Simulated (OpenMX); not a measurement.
Crystal: HfS2.

```
CELL_PARAMETERS angstrom
3.63966 0.00000 0.00000
-1.81983 3.15204 0.00000
0.00000 0.00000 6.05556
ATOMIC_POSITIONS crystal
Hf 0.00000 0.00000 0.00000
S 0.33333 0.66667 0.23605
S 0.66667 0.33333 0.76395
```

The cell is a database's computed one.

Base run:

```yaml
Program: OpenMX 3.8.5
Functional: PBE
Potentials_or_basis: OpenMX 2013 PBE set, Hf7.0-s3p2d2f1, S7.0-s2p2d1f1, grid cutoff 400 Ry
k_mesh: 9 × 9 × 5
Occupations: fermi-dirac, width 0.05 eV
Spin: no spin polarisation
```

Its results: band gap on the k mesh 1.20 eV, indirect (least direct gap 1.93 eV); pressure 2.2 GPa; largest force 0.338 eV/Å.

Q: The run is repeated on the same cell with these changes: potentials or basis from OpenMX 2013 PBE set, Hf7.0-s3p2d2f1, S7.0-s2p2d1f1, grid cutoff 400 Ry to OpenMX 2013 PBE set, Hf7.0-s3p2d2, S7.0-s2p2d1, grid cutoff 400 Ry. What comes out?

A: Band gap on the k mesh 1.10 eV, indirect (least direct gap 1.87 eV); pressure 3.2 GPa; largest force 0.547 eV/Å.

Caveats: spin-orbit coupling is left out, which moves the levels of the heavy elements; this functional lacks dispersion, which binds the layers, so the pressure and a relaxed spacing across them are unreliable; the basis of atomic orbitals isn't converged, which shifts pressures, moduli and gaps.

Run times: of two timed runs behind this (PBE band structure; inputs of 3 atoms), the shorter needed 1.7 min of wall time and the longer 6.3 min, on one thread of AMD EPYC 7571 or Intel Xeon 6975P-C (Granite Rapids). Launch command: `openmx HfS2.dat -nt 1 > HfS2.std`. The hosts were shared with other jobs, which can slow a run.
